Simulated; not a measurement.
Relaxed bulk MnPt₃:

```cif
data_structure
_symmetry_space_group_name_H-M 'P 1'
_symmetry_Int_Tables_number 1
_cell_length_a 3.9266
_cell_length_b 3.9266
_cell_length_c 3.9266
_cell_angle_alpha 90.000
_cell_angle_beta 90.000
_cell_angle_gamma 90.000
_cell_volume 60.54
loop_
_atom_site_label
_atom_site_type_symbol
_atom_site_fract_x
_atom_site_fract_y
_atom_site_fract_z
_atom_site_occupancy
Mn1 Mn 0.00000 0.00000 0.00000 1
Pt1 Pt 0.00000 0.50000 0.50000 1
Pt2 Pt 0.50000 0.00000 0.50000 1
Pt3 Pt 0.50000 0.50000 0.00000 1
```

Miller indices refer to the conventional cell of Pm-3m (No. 221), a = 3.927 Å, b = 3.927 Å, c = 3.927 Å, α = 90.00°, β = 90.00°, γ = 90.00°.

Method: DFT PBE, scalar-relativistic, plane waves, PAW. Cutoff 420 eV, Gaussian smearing of 0.10 eV, collinear spin. A dipole correction acts along the normal.

The slab isn't stoichiometric, so its surface energy depends on the chemical potentials; it is given with the excess atoms taken from the element's standard state, a limit at which the compound may itself be unstable, so the figure can be too low.

A relaxed slab with low-index faces, about a nanometre thick, has these properties:

For this slab, the surface energy with the excess atoms taken from the elements is 1.88 J/m². The work function is 4.84 eV and the sequence of site moments over 0.05 μB in size, bottom to top is Mn 4.09, Pt 0.17, Pt 0.14, Pt 0.14, Mn 3.83, Pt 0.15, Pt 0.14, Pt 0.14, Mn 4.09, Pt 0.17 μB.

Problem. Which low-index plane was cut, and which atoms end it?

Solution. The (100) plane, with MnPt in the top plane and MnPt in the bottom one as cut, before relaxation. The planes from bottom to top: MnPt, Pt2, MnPt, Pt2, MnPt.

Spin-orbit coupling is left out, which matters for the bands of heavy elements. Only parallel moments were tried here.

Run times: 6 of the runs behind this took 4.2 s to 3.4 min of wall time each (median 85 s), on 1 to 10 threads of various Arm Neoverse and Intel Xeon processors (where recorded). Of these: PBE single point (2 runs, 4 to 10 atoms), 6.7 to 74 s each on 2 threads; PBE cell relaxation (4 atoms), 3 min on one thread; PBE relaxation (10 atoms), 3.4 min on 2 threads. The times give a sense of scale, and aren't a controlled comparison. Some hosts were shared, so the times are rough. The program was a development build.
